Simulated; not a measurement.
# InAs (F-43m): notebook, part 2 of 2

The steps go on from the part before.

### Step 5. Molecular dynamics, revPBE+D4, spin-orbit coupling, no magnetisation

Input file input.yaml:

```yaml
crystal:
  lattice:
    - [0.0, 3.018, 3.018]
    - [3.018, 0.0, 3.018]
    - [3.018, 3.018, 0.0]
  atoms:
    - { symbol: In, position: [0.0, 0.0, 0.0] }
    - { symbol: As, position: [0.75, 0.75, 0.75] }
hamiltonian:
  xc: revpbe
  pseudopotentials: { kind: paw_fr }
  dispersion: d4
magnetization:
  noncollinear: true
  spin_orbit: true
kpoints:
  mp_grid: { grid: [6, 6, 6] }
scf:
  occupations: { method: fermi_dirac, width: 0.15 }
md:
  timestep: 2.0
  n_steps: 20
  ensemble: nvt_nose_hoover
  temperature: 600
  initial_velocities: maxwell_boltzmann
  seed: 7037
```

The run is started by

```console
$ dft run input.yaml --threads 1 --pin off --max-ram 2560MiB --backend cpu --events-out ev --progress --plain --runs-dir out
```

It took 4.4 min on 1 thread of AMD EPYC 9B14 (Zen 4), shared host; peak memory 1 GiB.

The path:
| step | potential energy change (eV) | largest force (eV/Å) | temperature (K) |
| --- | --- | --- | --- |
| 1 | 0.0000 | 0.0000 | 600 |
| 2 | 0.0005 | 0.0941 | 596 |
| 3 | 0.0022 | 0.1906 | 583 |
| 4 | 0.0049 | 0.2888 | 562 |
| 5 | 0.0086 | 0.3881 | 534 |
| 6 | 0.0132 | 0.4873 | 498 |
| 7 | 0.0187 | 0.5855 | 456 |
| 8 | 0.0249 | 0.6816 | 408 |
| 9 | 0.0316 | 0.7745 | 357 |
| 10 | 0.0385 | 0.8628 | 304 |
| 11 | 0.0456 | 0.9452 | 250 |
| 12 | 0.0524 | 1.0206 | 197 |
| 13 | 0.0588 | 1.0877 | 148 |
| 14 | 0.0646 | 1.1454 | 104 |
| 15 | 0.0696 | 1.1928 | 66 |
| 16 | 0.0735 | 1.2288 | 36 |
| 17 | 0.0762 | 1.2530 | 15 |
| 18 | 0.0776 | 1.2647 | 5 |
| 19 | 0.0776 | 1.2638 | 4 |
| 20 | 0.0763 | 1.2504 | 14 |
| 21 | 0.0737 | 1.2247 | 35 |

Caveat: the PAW data sets come from PBE, with cores solved anew for the run's functional, which leaves a small shift of forces and pressure.

### Step 6. Electrostatic potential, BPBE+D3(BJ), spin-orbit coupling, no magnetisation

Input file input.yaml:

```yaml
crystal:
  lattice: { a: 6.036, b: 6.036, c: 6.036, alpha: 90.0, beta: 90.0, gamma: 90.0 }
  space_group: 216
  reduce_to_primitive: true
  atoms:
    - { symbol: In, wyckoff: "4a", position: [0.0, 0.0, 0.0] }
    - { symbol: As, wyckoff: "4c", position: [0.25, 0.25, 0.25] }
hamiltonian:
  xc: { exchange: b88, correlation: pbe }
  pseudopotentials: { kind: paw_fr }
  dispersion: d3bj
magnetization:
  noncollinear: true
  spin_orbit: true
kpoints:
  mp_grid: { grid: [8, 8, 8] }
scf:
  occupations: { method: cold, width: 0.05 }
output:
  forces: true
  stress: true
  eigenvalues: true
  write_density: true
  write_potential: true
  elf: true
  volumetric_format: npy
```

Potentials or basis: built-in PAW.

The run is started by

```console
$ dft run input.yaml --threads 1 --pin off --max-ram 2560MiB --backend cpu --events-out ev --progress --plain --runs-dir out
```

Log:

```text
Warning: the engine holds no damping parameters fitted to this dispersion correction and functional, so the run takes those fitted to blyp (hamiltonian.dispersion, under Limitations)
Warning: RAYON_NUM_THREADS=1 ignored (pool sized by the plan → 1); use --threads N
crystal.space_group: 216 is read as F-43m: the typed cell holds In4As4 (In 4a, As 4c). Least distances (Å): In–In 4.268, In–As 2.614, As–As 4.268
crystal.space_group generates its sites in this order, which a site index counts, at these fractional coordinates of the primitive cell where crystal.reduce_to_primitive is true, and else of the cell that is read (crystal.supercell repeats the list replica by replica, and crystal.defects acts on that): 0: In [0.000000, 0.000000, 0.000000]; 1: As [0.250000, 0.250000, 0.250000];
Engine: dft, x86_64-unknown-linux-gnu
Pseudopotentials: kind: paw_fr
Pseudopotential: In, paw_fr, valence charge 13, recommended cutoff 420 eV (normal), In.paw#standard-fr
Pseudopotential: As, paw_fr, valence charge 15, recommended cutoff 420 eV (normal), As.paw#standard-fr
Functional definition: unnamed
  exchange = b88_x
  correlation = pbe_c
non-collinear run that drives no moment, with spin-orbit: no starting moment large enough to seed its density (crystal.atoms[].spin), no starting occupations that ask for one, no magnetisation constraint and no magnetic field, so the semilocal B_xc is pinned to zero
Crystal: 2 atoms, lattice volume = 54.978 Å³
Basis set: ecut = 420 eV, 1067 PW (Γ), exchange–correlation on 60×60×60 points (8 copies of the dense FFT grid, shifted against one another)
Bands: 36, of which v1, the nominal top of the filled ones, is band 28 counted from 1 (27 counted from 0)
Symmetry: 24 space group operations + 24 with time reversal
Magnetic group: BNS 216.75 (UNI 1577), of the structure as read, at distance tolerance 3.8e-5 Å
k-points: 29 of 512 (time reversal used)
Projection manifold: j_resolved (fully-relativistic pseudo-atomic orbitals)
Non-local potential: In, projectors of the file, l = 0: 2, l = 1: 4, l = 2: 4, l = 3: 4
Non-local potential: As, projectors of the file, l = 0: 2, l = 1: 4, l = 2: 6, l = 3: 2
PAW form: soft (Blöchl's): semilocal exchange-correlation on the pseudo side does not see the compensation charge
PAW frozen core: In, regenerated for the run's functional, and the local potential with it (the file was generated under x = pbe(κ = 0.804, μ = 0.2195149727645171), c = pbe(β = 0.06672455060314922))
PAW frozen core: As, regenerated for the run's functional, and the local potential with it (the file was generated under x = pbe(κ = 0.804, μ = 0.2195149727645171), c = pbe(β = 0.06672455060314922))
PAW one-centre angular grid: In, 590 points (default); XC on 96 Gauss nodes
PAW one-centre angular grid: As, 590 points (default); XC on 96 Gauss nodes
Initial density: superposition of atomic densities (chi_scale 0.1, normalization cell, long waves kept (reshape's long-wave potential 0.00 eV rms))
Initial wavefunctions: pseudopotential atomic-orbital guess
Functional: x = b88, c = pbe(β = 0.06672455060314922)
SCF iter   1: F=—  HF=-10488.176588 eV  |F-HF|=—  |Δ(HF+E_count)|=         —  Δρ=2.97e-2  dr2=3.92e-1  dr2_m=0.00e0 (ungated)  ethr=3.10e-3  |M|=0.00e0 ∫|m|=0.00e0 μB  |m|>n=0.0e0 m-floor=0.0e0 τ_xc=0.0e0  β_m=0.30  ⟨swp⟩=8.9  Hψ=5275  notcnv=0  defer=3
preconditioner: auto → Kerker (q_TF=auto, 2.438 Å⁻¹)  [metal: Δε(μ)=0.956 eV  Ē_g=14.830 eV  σ=0.050 eV  W_gap=0.50  n_scr=14 (ndim 8)  ℏωp=21.2 eV  f_vac=0.006  D(μ)=0.12/eV (n_scr^D=0)]
spin=Noncollinear: Kerker preconditioning applied to the charge; magnetization (m_x, m_y, m_z) channels mix plain (no charge-response kernel on spin).
SCF iter   2: F=—  HF=-10488.151131 eV  |F-HF|=—  |Δ(HF+E_count)|=   2.55e-2  S|Δr|=    0.00e0  Δρ=2.30e-2  dr2=2.58e-1  dr2_m=0.00e0 (ungated)  ethr=1.40e-3  |M|=0.00e0 ∫|m|=0.00e0 μB  |m|>n=0.0e0 m-floor=0.0e0 τ_xc=0.0e0  β_m=0.65  ⟨swp⟩=1.0  Hψ=1276  notcnv=0  defer=12
SCF iter   3: F=—  HF=-10488.104952 eV  |F-HF|=—  |Δ(HF+E_count)|=   4.62e-2  S|Δr|=    0.00e0  Δρ=3.52e-3  dr2=1.34e-2  dr2_m=0.00e0 (ungated)  ethr=9.22e-4  |M|=0.00e0 ∫|m|=0.00e0 μB  |m|>n=0.0e0 m-floor=0.0e0 τ_xc=0.0e0  β_m=0.81  ⟨swp⟩=2.5  Hψ=1204  notcnv=0  defer=30
SCF iter   4: F=—  HF=-10488.107332 eV  |F-HF|=—  |Δ(HF+E_count)|=   2.38e-3  S|Δr|=    0.00e0  Δρ=2.16e-3  dr2=3.58e-3  dr2_m=0.00e0 (ungated)  ethr=4.80e-5  |M|=0.00e0 ∫|m|=0.00e0 μB  |m|>n=0.0e0 m-floor=0.0e0 τ_xc=0.0e0  β_m=0.81  ⟨swp⟩=2.0  Hψ=1906  notcnv=0  defer=91
SCF iter   5: F=—  HF=-10488.108830 eV  |F-HF|=—  |Δ(HF+E_count)|=   1.50e-3  S|Δr|=    0.00e0  Δρ=1.02e-3  dr2=8.70e-4  dr2_m=0.00e0 (ungated)  ethr=1.28e-5  |M|=0.00e0 ∫|m|=0.00e0 μB  |m|>n=0.0e0 m-floor=0.0e0 τ_xc=0.0e0  β_m=0.87  ⟨swp⟩=2.0  Hψ=1774  notcnv=0  defer=91
SCF iter   6: F=—  HF=-10488.109502 eV  |F-HF|=—  |Δ(HF+E_count)|=   6.73e-4  S|Δr|=    0.00e0  Δρ=3.49e-4  dr2=9.42e-5  dr2_m=0.00e0 (ungated)  ethr=3.11e-6  |M|=0.00e0 ∫|m|=0.00e0 μB  |m|>n=0.0e0 m-floor=0.0e0 τ_xc=0.0e0  β_m=0.83  ⟨swp⟩=2.0  Hψ=1767  notcnv=0  defer=91
SCF iter   7: F=—  HF=-10488.109649 eV  |F-HF|=—  |Δ(HF+E_count)|=   1.46e-4  S|Δr|=    0.00e0  Δρ=1.33e-4  dr2=6.59e-6  dr2_m=0.00e0 (ungated)  ethr=3.36e-7  |M|=0.00e0 ∫|m|=0.00e0 μB  |m|>n=0.0e0 m-floor=0.0e0 τ_xc=0.0e0  β_m=0.92  ⟨swp⟩=2.0  Hψ=1815  notcnv=0  defer=91
SCF iter   8: F=—  HF=-10488.109668 eV  |F-HF|=—  |Δ(HF+E_count)|=   1.96e-5  S|Δr|=    0.00e0  Δρ=2.16e-5  dr2=2.13e-7  dr2_m=0.00e0 (ungated)  ethr=2.35e-8  |M|=0.00e0 ∫|m|=0.00e0 μB  |m|>n=0.0e0 m-floor=0.0e0 τ_xc=0.0e0  β_m=0.96  ⟨swp⟩=2.0  Hψ=1783  notcnv=0  defer=91
SCF iter   9: F=-10488.109669 eV  HF=-10488.109669 eV  |F-HF|=3.81e-8  |Δ(HF+E_count)|=   8.66e-7  S|Δr|=    0.00e0  Δρ=4.34e-6  dr2=1.41e-8  dr2_m=0.00e0 (ungated)  ethr=3.57e-10  |M|=0.00e0 ∫|m|=0.00e0 μB  |m|>n=0.0e0 m-floor=0.0e0 τ_xc=0.0e0  ⟨swp⟩=13.9  Hψ=6837  notcnv=0
SCF 1 converged in 9 iterations: F = -10488.109669 eV  dr2 = 1.41e-8
SCF converged after 9 iterations
Stability not checked: this state was not tested for a lower state beside it, because cold or Methfessel-Paxton smearing, or corrected tetrahedra, fill the levels in a way that the test cannot read (fill_not_monotonic; see scf.lower_state_search)
Magnetization: |M| = 0.0000 μB,  M = (+0.0000, +0.0000, +0.0000) μB
Absolute magnetization: 0.0000 μB (∫|m|)
  site 0: m = (+0.0000, +0.0000, +0.0000) μB, |m| = 0.0000 μB  (R = 1.08 Å)
  site 1: m = (+0.0000, +0.0000, +0.0000) μB, |m| = 0.0000 μB  (R = 1.08 Å)
Free energy (F): -10488.109669 eV
Harris-Foulkes:  -10488.109669 eV  (|F-HF|=3.81e-8)
Internal energy: -10488.109605 eV  (E = F + TS)
E sigma→0 (E₀):  -10488.109648 eV
Entropy (-TS):   -0.000064 eV (-0.032 meV/atom)
Fermi energy:    7.993459 eV
Step filling:    the computed levels leave a gap of 0.0000 eV = 0.0 smearing widths at the electron count; against every level under it full and every level over it empty, smearing changes F+E_penalty+E_count by -0.064 meV and its σ→0 estimate by -0.043 meV
--- Per-component energies (eV) ---
  E_band       = -311.678345
  E_kinetic    = 347.608036
  E_local      = -3268.785134  (includes V_loc(G=0)·N_el)
  E_nonlocal   = -302.334798
  E_hartree    = 1583.041621
  E_xc         = -295.947527
  E_vxc        = -179.660257  (∫ρ·V_xc dr)
  E_paw        = -6022.173257  (= ΣΔE_a)
  E_vpaw       = -74.591235  (= ΣTr[D̂ρ^β])
  E_aug_tail   = 0.000035  (compensation charges beyond the density's cutoff)
  E_ewald      = -2527.799418
  E_disp       = -1.513785  (pairwise vdW)
  E_core_change = -0.205377  (= ΣΔE_core)
  E_smearing   = -0.000064  (= −TS)
  E_closure    = 0.000000  (closes the sum)
  Σ components = -10488.109669   (vs F -10488.109669, Δ=0.00e0)
--- Forces (eV/Å), atoms counted from 1 ---
  atom   1  In    -0.00000000    -0.00000000     0.00000000
  atom   2  As     0.00000000     0.00000000    -0.00000000
  max |Σ_I F_I| component: 6.06e-17 eV/Å
--- Stress (GPa, compression-positive) ---
       -0.967582       0.000000      -0.000000
        0.000000      -0.967582       0.000000
       -0.000000       0.000000      -0.967582
  P = ⅓ Tr σ = -0.9676 GPa (-9.676 kbar)
--- Band table (eV; the first three rows and the last of 29) ---
  k-point 0: bands = ["-27.5709", "-27.5709", "-27.5709", "-27.5709", "-26.8466", "-26.8466", "-26.8414", "-26.8414", "-26.8414", "-26.8414", "-6.9869", "-6.9869", "-6.9869", "-6.9869", "-6.1949", "-6.1949", "-6.1066", "-6.1066", "-6.1066", "-6.1066", "-4.0306", "-4.0306", "7.6358", "7.6358", "7.6825", "7.6825", "7.9865", "7.9865", "7.9865", "7.9865", "11.4715", "11.4715", "11.9431", "11.9431", "11.9431", "11.9431"]
  k-point 1: bands = ["-27.5709", "-27.5709", "-27.5709", "-27.5708", "-26.8465", "-26.8465", "-26.8414", "-26.8414", "-26.8414", "-26.8413", "-6.9909", "-6.9909", "-6.9892", "-6.9820", "-6.1989", "-6.1989", "-6.1145", "-6.1145", "-6.1061", "-6.0975", "-3.8668", "-3.8668", "5.9790", "5.9790", "7.5547", "7.5547", "7.7901", "7.7999", "8.9803", "8.9803", "11.7784", "11.7784", "12.0830", "12.0830", "12.2219", "12.2223"]
  k-point 2: bands = ["-27.5709", "-27.5708", "-27.5708", "-27.5708", "-26.8465", "-26.8465", "-26.8414", "-26.8414", "-26.8413", "-26.8411", "-7.0014", "-7.0014", "-6.9877", "-6.9776", "-6.2076", "-6.2076", "-6.1297", "-6.1297", "-6.0961", "-6.0839", "-3.4196", "-3.4196", "4.1629", "4.1629", "7.1698", "7.1698", "7.4112", "7.4233", "9.1195", "9.1195", "12.3610", "12.3610", "12.6382", "12.6412", "13.0606", "13.0606"]
  k-point 28: bands = ["-27.5708", "-27.5708", "-27.5708", "-27.5706", "-26.8463", "-26.8463", "-26.8413", "-26.8412", "-26.8412", "-26.8411", "-7.0816", "-7.0107", "-6.9541", "-6.9420", "-6.3159", "-6.1600", "-6.1261", "-6.1084", "-6.0823", "-6.0765", "-1.9510", "-1.9460", "2.1318", "2.1898", "4.8519", "4.9174", "4.9524", "5.0494", "11.9948", "12.1751", "12.1754", "12.2060", "12.7439", "13.0050", "13.9667", "13.9975"]
```

v_z.tsv:

```text
# z_ang	v_es[eV]	v_tot[eV]	b_x[eV]	b_y[eV]	b_z[eV]
# format = dft-planar-average/11
# xc	{"exchange":"b88","correlation":"pbe","exx":null}
# density_cutoff_ev	1680
# datasets	In=:simpson_from_first_knot:soft:shift=-167338	As=:simpson_from_first_knot:soft:shift=-285116
# lattice	0.000000000	3.018000000	3.018000000
# lattice	3.018000000	0.000000000	3.018000000
# lattice	3.018000000	3.018000000	0.000000000
# sites	2
# site	49	0.000000000	0.000000000	0.000000000
# site	33	1.509000000	1.509000000	1.509000000
0.000000	4.300156e-1	-1.125660e1	0.000000e0	0.000000e0	0.000000e0
0.142270	-2.038723e-1	-1.215489e1	0.000000e0	0.000000e0	0.000000e0
0.284540	-4.384729e-1	-1.251452e1	0.000000e0	0.000000e0	0.000000e0
0.426810	-1.153028e-1	-1.218767e1	0.000000e0	0.000000e0	0.000000e0
0.569080	7.535885e-1	-1.118615e1	0.000000e0	0.000000e0	0.000000e0
0.711349	2.010850e0	-9.667950e0	0.000000e0	0.000000e0	0.000000e0
[... 22 lines left out ...]
3.983557	2.049702e0	-8.713901e0	0.000000e0	0.000000e0	0.000000e0
4.125827	1.225164e0	-1.006148e1	0.000000e0	0.000000e0	0.000000e0
```

It took 10 s on 1 thread of AMD EPYC 9B14 (Zen 4), shared host; peak memory 0.56 GiB.

What came out:

```
Free energy            : -10488.1097 eV
Pressure               : -1.0 GPa
Band gap on the k mesh : none (metal or under the smearing width)
```

Caveat: pairwise dispersion overbinds metals, which lowers pressure and volume; the PAW data sets come from PBE, with cores solved anew for the run's functional, which leaves a small shift of forces and pressure; this crystal is a semiconductor, whose small gap the functional closes, so the metal is an error of the method; the dispersion damping was fitted for another functional or another form of the correction.

### Step 7. The runs side by side

| task | level | spin | cell | k mesh | smearing | temperature | other keys | gap on the mesh (eV) | pressure (GPa) |
| --- | --- | --- | --- | --- | --- | --- | --- | --- | --- |
| electrostatic potential | BPBE+D3(BJ) | SOC, no magnetisation | as given | 8 × 8 × 8 | cold 0.05 eV | - | - | none | -1.0 |
| relaxation of cell and atoms | revPBE | off | relaxed from: cell strained at random at fixed volume | 6 × 6 × 6 | fermi-dirac 0.15 eV | - | scf.occupations.method = fermi_dirac; scf.occupations.width = 0.15 | none | 0.0 |
| molecular dynamics | revPBE+D4 | SOC, no magnetisation | as given | 6 × 6 × 6 | fermi-dirac 0.15 eV | 600 K | - | - | - |

Alike in all rows: potentials or basis built-in PAW; cutoff (eV) 420.

Caveats: the PAW data sets come from PBE, with cores solved anew for the run's functional, which leaves a small shift of forces and pressure; pairwise dispersion overbinds metals, which lowers pressure and volume (some runs); this crystal is a semiconductor, whose small gap the functional closes, so the metal is an error of the method (some runs); the dispersion damping was fitted for another functional or another form of the correction (some runs); the plane-wave basis is chosen anew once the cell has moved, so the energies of steps on either side of that aren't comparable (some runs).

Total energies depend on the potentials used, so only differences within one code and one set of settings carry meaning.

### Step 8. How close it comes

Step 3. Measured gap of InAs: 0.418 eV (direct; 4.2 K; a printed reference work, data compilation). This calculation gives 0.00 eV (-0.42 eV). The value is that of BPBE+D3(BJ) on a finite k mesh, which can miss the band edges, without temperature or zero-point motion.

Step 6. Against the measured gap of InAs, 0.418 eV (direct; 4.2 K; a printed reference work, data compilation), the calculated 0.00 eV is off by -0.42 eV. The value is that of BPBE+D3(BJ) on a finite k mesh, which can miss the band edges, without temperature or zero-point motion.
